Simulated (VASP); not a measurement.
The system is TaSe2.

```
Ta Se
1.0
     3.43000    0.00000    0.00000
    -1.71500    2.97047    0.00000
     0.00000    0.00000   12.71000
Ta Se
2 4
Direct
  0.00000 0.00000 0.75000
  0.00000 0.00000 0.25000
  0.66667 0.33333 0.88200
  0.33333 0.66667 0.38200
  0.66667 0.33333 0.61800
  0.33333 0.66667 0.11800
```

Program: VASP 6.6.1. Alike in all runs: no spin polarisation; cell as given; k mesh 9 × 9 × 2; cutoff (eV) 520. Hardware: 1 thread of Intel(R) Xeon(R) Platinum 8488C (Sapphire Rapids), on a shared host.

Task: Order these runs on this cell by their wall time, lowest first.
A. task single point; level LDA; potentials or basis VASP PAW LDA potentials, release 64 (Ta_pv, Se); smearing gaussian 0.02 eV
B. task single point; level BEEF-vdW; potentials or basis VASP PAW PBE potentials, release 64 (Ta_pv, Se); smearing fermi-dirac 0.05 eV
C. task optical spectrum; level LAK; potentials or basis VASP PAW PBE potentials, release 64 (Ta_pv, Se); smearing gaussian 0.05 eV

Result: A (75 s), B (170 s), C (540 s).

Caveats: spectra need much finer meshes, so this one isn't converged (some runs); independent-particle spectra lack excitons (some runs); the intraband (Drude) part of a metal's response may be missing (some runs).

Runs at the PBE level aren't shown here.
